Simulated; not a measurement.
## KHgF₃: from a migration barrier to a jump rate

The calculation used DFT PBEsol, scalar-relativistic, plane waves, PAW. The runs took a 420 eV cutoff, a Γ-centred 4×4×4 mesh and Gaussian smearing (0.05 eV). Spin–orbit coupling is left out, which can shift energies with elements as heavy as these. No spin polarisation.

In a supercell of 20 sites an atom of K jumps into a neighbouring K vacancy, a = 4.52 Å from site to site in the perfect crystal, in a neutral cell. The half-way point, relaxed in its symmetry, lies 0.600 eV above the relaxed vacancy. Take it as the barrier; the order of the saddle wasn't checked, and the cell is small.

Q: With an assumed attempt frequency of 10¹³ s⁻¹, how often does the jump happen, and how fast does the vacancy diffuse?

A: Transition-state theory gives Γ = ν exp(−E/k_BT), and one such jump direction contributes Γa²/6 to the vacancy's diffusion coefficient averaged over directions:

```csv
T (K),E/k_BT,Γ (1/s),Γa²/6 (cm²/s)
300,23.2,8.3 × 10^2,2.8 × 10^-13
600,11.6,9.1 × 10^7,3.1 × 10^-8
1000,7.0,9.5 × 10^9,3.2 × 10^-6
1500,4.6,9.6 × 10^10,3.3 × 10^-5
```

The rate reaches one jump a second at T = E/(k_B ln 10¹³) = 233 K. The number of equivalent jumps multiplies D if they link up through the crystal; a hop between two sites alone gives no long-range diffusion, which then waits on a higher barrier. In either case the atoms' own diffusion carries the vacancy concentration and a correlation factor besides. Rows above the melting point are formal, and so are rows where E/k_BT falls under about 3, since the theory needs rare jumps.

Q: How much does an error of 0.1 eV in the barrier matter?

A: It multiplies the rate by exp(0.1 eV/k_BT): 48 at 300 K and 3.2 at 1000 K, more than the usual doubt about ν at low temperature.

Cost: 2 runs of about 7.9 core-minutes in all, on Arm Neoverse V1 (shared hosts).